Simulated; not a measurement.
Runs of the program on CuO. The typed cell holds 8 atoms: a = 2.900 Å, b = 5.129 Å, c = 5.643 Å, α = 93.94°, β = 101.64°, γ = 97.69°.

| task | level | U | cell | k mesh | cutoff (eV) | points for each segment of the path | hubbard projectors | double counting | gap on the mesh (eV) | pressure (GPa) | relaxed volume (Å³/atom) | largest force (eV/Å) |
| --- | --- | --- | --- | --- | --- | --- | --- | --- | --- | --- | --- | --- |
| relaxation of cell and atoms | PBE | - | relaxed from: atom 8 moved 0.30 Å | 9 × 5 × 5 | 420 | - | - | - | none | 0.0 | 11.20 | - |
| relaxation of cell and atoms | BLYP | - | relaxed from: atom 8 moved 0.30 Å | 9 × 5 × 5 | 420 | - | - | - | none | 0.0 | 11.65 | - |
| relaxation of cell and atoms | LDA | - | relaxed from: atom 8 moved 0.30 Å | 9 × 5 × 5 | 420 | - | - | - | none | 0.0 | (b) | - |
| band structure | r2SCAN | - | as given | 9 × 5 × 5 | 500 | 10 | - | - | none | (c) | - | 2.58 |
| single point | PBE | - | as given | 7 × 4 × 4 | 420 | - | - | - | none | 8.9 | - | 2.63 |
| band structure | PBEsol+U | Cu d U = 4.5 eV | as given | 9 × 5 × 5 | 420 | 10 | ortho-atomic (the default) | fll (the default) | none | 2.6 | - | 2.58 |
| relaxation of cell and atoms | PBEsol | - | relaxed from: atom 8 moved 0.30 Å | 9 × 5 × 5 | 420 | - | - | - | none | 0.0 | (a) | - |
| relaxation of cell and atoms | RPBE | - | relaxed from: atom 8 moved 0.30 Å | 9 × 5 × 5 | 420 | - | - | - | none | 0.0 | 11.61 | - |

Alike in all rows: potentials or basis built-in PAW; no spin polarisation; smearing fermi-dirac 0.05 eV.

Task: Fill in the values left out.

Result: (a) 10.67; (b) 10.27; (c) 1.9.

Caveats: the run has no spin polarisation; semilocal functionals often make such compounds metallic where correlation or magnetic order opens a gap, which also shifts bond lengths (some runs); the PAW data sets come from PBE, with cores solved anew for the run's functional, which leaves a small shift of forces and pressure (some runs); the plane-wave basis is chosen anew once the cell has moved, so the energies of steps on either side of that aren't comparable (some runs); forces of over 1 eV/Å show positions far from the minimum, so gaps and moduli don't describe the material at rest (some runs); U without spin polarisation on a metal has little footing (some runs).

A gap of «none» marks a metal or a gap under the smearing width.

Cost: 8 timed runs behind this (inputs of 8 atoms) needed 11 s to 12 min of wall time each (median 11 min), on 4 threads of Arm Neoverse N1 or Arm Neoverse V1. For example: PBE single point, 11 s; PBEsol+U band structure, 56 s; PBE cell relaxation, 10 min; BLYP cell relaxation, 11 min; PBEsol cell relaxation, 12 min; LDA cell relaxation, 12 min. Launch command: `dft run input.yaml --threads 4 --pin off --max-ram 11264MiB --backend cpu --events-out ev --progress --plain --runs-dir out`. This isn't a like-for-like benchmark. The hosts were shared, and the program was a development build.
